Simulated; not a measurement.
Relaxed bulk GaSb, space group F-43m (No. 216):

```
Ga Sb
1.0
     0.00000    3.10692    3.10692
     3.10692    0.00000    3.10692
     3.10692    3.10692    0.00000
Ga Sb
1 1
Direct
  0.00000 0.00000 0.00000
  0.75000 0.75000 0.75000
```

Level of theory: DFT PBE, scalar-relativistic, plane waves, PAW. Cutoff 420 eV, k spacing 0.19 to 0.25 Å⁻¹, dipole correction; no spin polarisation.

Slabs with different planes and terminations (top/bottom plane) are cut from it in 1×1 cells and relaxed. Each holds whole formula units counted by Ga and an excess Δn of Sb (negative: a deficit); ΔE is its energy over those formula units in the bulk and the excess in the standard state of Sb. The formation energy of GaSb is -0.330 eV a formula unit (uncorrected), so Δμ(Sb) runs from -0.330 eV to 0 if no other compound intervenes.

```csv
slab,A (Å²),Δn(Sb),ΔE (eV)
"(111) Ga/Sb, Ga4Sb4",16.72,0,1.628
"(100) Ga/Ga, Ga4Sb3",19.31,-1.00,2.827
"(100) Sb/Sb, Ga4Sb5",19.31,+1.00,2.272
"(100) Ga/Sb, Ga4Sb4",19.31,0,2.535
```

(1) Work out each slab's surface energy at the Sb-rich and Sb-poor ends.

(2) Does the lowest surface change with the conditions?

Only the planes named were cut, so another facet can lie lower still. Reconstructions in larger cells weren't sought.

Results:

(1) γ = [ΔE − Δn·Δμ(Sb)]/(2A) × 16.02 J/m² per eV/Å², the mean of both faces:

```csv
slab,Sb-rich (J/m²),Sb-poor (J/m²)
"(111) Ga/Sb, Ga4Sb4",0.78,0.78
"(100) Ga/Ga, Ga4Sb3",1.17,1.04
"(100) Sb/Sb, Ga4Sb5",0.94,1.08
"(100) Ga/Sb, Ga4Sb4",1.05,1.05
```

(2) No: among these slabs (111) Ga/Sb, Ga4Sb4 is lowest at both ends, and since each γ is a straight line in Δμ, throughout the range.

Cost: 13 of the runs behind this (inputs of 2 to 9 atoms) took 9 s to 7.4 min of wall time each (median 55 s), on 1 to 2 threads of various AMD EPYC, Arm Neoverse and Intel Xeon processors (where recorded). Among them: PBE cell relaxation (2 atoms), 9.5 s on 2 threads; PBE single point (6 runs, 2 to 9 atoms), 9 s to 2.2 min each on one thread; PBE relaxation (4 runs, 7 to 9 atoms), 85 s to 7.4 min each on one thread. This isn't a like-for-like benchmark. Some hosts were shared, and the program was a development build.
